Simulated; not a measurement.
HgPd across functionals

```
CELL_PARAMETERS angstrom
3.02995 0.00000 0.00000
0.00000 3.02995 0.00000
0.00000 0.00000 3.69200
ATOMIC_POSITIONS crystal
Hg 0.00000 0.00000 0.00000
Pd 0.50000 0.50000 0.50000
```

Atom numbers follow the list: Hg1, Pd2.

The cell comes from COD entry 1537801, which wasn't checked; take it as a given geometry.

Spin polarisation is left out, and whether a magnetic state lies lower isn't shown here.

Spin–orbit coupling is left out, though it moves levels of the heavy atoms by tenths of an eV or more.

One fixed cell is solved with several functionals by full-potential LAPW, scalar-relativistically. A positive pressure means that the functional wants a larger cell.

The runs use a Γ-centred 12×12×10 k mesh, Fermi–Dirac smearing of 0.05 eV, basis error target 0.5 meV/atom, no spin polarisation.

```csv
setting,P (GPa),"lowest level at Γ above −25 eV, from the valence-band top or, without a gap, the Fermi level (eV)"
PBE,?,-9.77
LDA,?,-9.82
PBEsol,-0.03,-9.80
r²SCAN,4.40,-10.05
```

(1) Fill in "P (GPa)" for the row "LDA".

(2) What belongs in the row "PBE", column "P (GPa)"?

Results:

(1) -4.67.

(2) 8.16.

Time and hardware: 4 timed runs behind this (inputs of 2 atoms) took 85 to 97 s of wall time each, on one thread (processor not recorded). The program was a development build.
